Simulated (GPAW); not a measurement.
**Al2O3: relaxation of cell and atoms with PBE+D3(BJ)**

The system is Al2O3.

```
CELL_PARAMETERS angstrom
2.88432 0.00000 0.00000
-1.44216 2.49790 0.00000
0.00000 0.00000 9.33675
ATOMIC_POSITIONS crystal
Al 0.00000 0.00000 0.85001
Al 0.00000 0.00000 0.14999
O 0.33333 0.66667 0.77768
O 0.66667 0.33333 0.00000
O 0.33333 0.66667 0.22232
```

Measurements of this composition are mostly on another form, of space group No. 167.

| Item | Value |
| --- | --- |
| Program | GPAW 26.7.0 |
| Task | relaxation of cell and atoms |
| Functional | PBE |
| Dispersion | D3(BJ) |
| Potentials or basis | GPAW PAW data sets (gpaw-data 1.2.1) |
| Cutoff | 800 eV |
| Basis | pw |
| k mesh | 8 × 8 × 3 |
| Occupations | fermi-dirac, width 0.05 eV |
| Spin | no spin polarisation |
| Maxiter | 150 |
| Optimizer | BFGS |
| Fmax | 0.02 eV/Å |
| Max steps | 60 |
| Convergence | density=1e-05 forces=0.0001 |

The relaxed volume is 10.45 Å³/atom and the relaxed cell is a = 2.876 Å, b = 2.876 Å, c = 7.296 Å, α = 90.00°, β = 90.00°, γ = 120.00°. The space group after relaxing (to 0.05 Å) is P-6m2 (No. 187). The energy gained by relaxing is 19.2 meV/atom. The ionic steps are 23, the pressure after relaxing is 0.0 GPa and the largest force after relaxing is 0.019 eV/Å. The band gap on the k mesh is 4.47 eV, indirect (least direct gap 4.58 eV) and the dispersion energy per atom is -0.193 eV.

Forces on the atoms (eV/Å):
```
Al   0.000  0.000 -0.019
Al   0.000  0.000  0.019
O    0.000  0.000  0.012
O    0.000  0.000  0.000
O    0.000  0.000 -0.012
```

Stress tensor (GPa, compression positive):
```
 0.05  0.00  0.00
 0.00  0.05  0.00
 0.00  0.00 -0.03
```

The path:
```csv
step,energy change (eV),largest force (eV/Å),pressure (GPa),volume (Å³)
1,0.0000,0.2401,-0.29,67.27
2,-0.0018,0.0875,-0.47,67.25
3,-0.0023,0.0190,-0.55,67.22
4,-0.0024,0.0343,-0.51,67.18
5,-0.0028,0.0682,-0.19,66.94
6,-0.0028,0.0498,0.01,66.81
7,-0.0029,0.0208,0.13,66.73
8,-0.0030,0.0341,0.19,66.66
9,-0.0032,0.0635,0.23,66.51
10,-0.0037,0.1281,0.21,66.22
11,-0.0050,0.2107,0.03,65.53
12,-0.0076,0.2842,-0.41,64.17
13,-0.0140,0.3618,-1.03,61.59
14,-0.0260,0.3972,-1.43,59.13
15,-0.0447,0.3997,-1.64,56.81
16,-0.0653,0.3888,-1.61,54.57
17,-0.0774,0.3790,-1.25,52.43
18,-0.0800,0.3380,-1.19,51.99
19,-0.0878,0.1810,-1.23,51.91
20,-0.0949,0.1141,-0.79,52.19
21,-0.0956,0.0821,-0.39,52.24
22,-0.0959,0.0481,-0.06,52.27
23,-0.0959,0.0188,0.02,52.27
```

Final structure:
```
Al O
1.0
     2.87630    0.00000    0.00000
    -1.43815    2.49095    0.00000
     0.00000    0.00000    7.29602
Al O
2 3
Direct
  0.00000 0.00000 0.80908
  0.00000 0.00000 0.19092
  0.33333 0.66667 0.71481
  0.66667 0.33333 0.00000
  0.33333 0.66667 0.28519
```

Levels at points of the mesh, in eV from the valence-band top:
```tsv
k point	band 10	band 11	band 12	band 13	band 14	band 15
(0.00, 0.00, 0.00)	-0.80	-0.80	-0.11	4.47	7.48	8.28
(0.50, 0.50, 0.00)	-1.28	-1.02	-0.85	7.50	8.68	8.85
```

Wall time 10 min on 1 thread of Arm Neoverse V1, with other jobs on the host, peak memory 0.34 GiB.

Caveat: the real-space grid changes only in steps as the cell moves; the volume moved by over 15 % at a fixed basis, so the end points are rough; an odd mesh through Γ misses points on the zone boundary, where band edges often lie.
